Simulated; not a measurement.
Crystal: ZrSeS.

```
Zr Se S
1.0
     3.75002    0.00000    0.00000
    -1.87501    3.24762    0.00000
     0.00000    0.00000    6.23482
Zr Se S
1 1 1
Direct
  0.00000 0.00000 0.01251
  0.66667 0.33333 0.75338
  0.33333 0.66667 0.23411
```

The cell comes from a database or a generator and needn't be the stable form of this composition.

Base run:

```yaml
Program: an electronic-structure code
Functional: PBEsol
Potentials_or_basis: all-electron LAPW, scalar-relativistic
Cutoff: 213 eV (chosen from the basis error)
Basis_error_allowed: 0.002 eV/atom
k_mesh: 8 × 8 × 5
Occupations: fermi-dirac, width 0.05 eV
Spin: no spin polarisation
```

Its results: band gap on the k mesh 0.65 eV, indirect (least direct gap 1.22 eV); pressure -2.4 GPa; largest force 0.176 eV/Å.

Task: The run is repeated on the same cell with these changes: functional from PBEsol to LDA. What comes out?

Result: Band gap on the k mesh 0.61 eV, indirect (least direct gap 1.18 eV); pressure -4.4 GPa; largest force 0.329 eV/Å.

LDA binds more tightly than PBEsol, so the same cell stands under less pressure.

Caveats: this functional lacks dispersion, which binds the layers, so the pressure and a relaxed spacing across them are unreliable (some runs).

Wall times with 3 atoms in the input: LDA band structure, 22 s; PBEsol band structure, 22 s. They ran on 2 threads of Arm Neoverse V2. The times give a sense of scale, and aren't a controlled comparison. The hosts were shared, so the times are rough. The program was a development build.
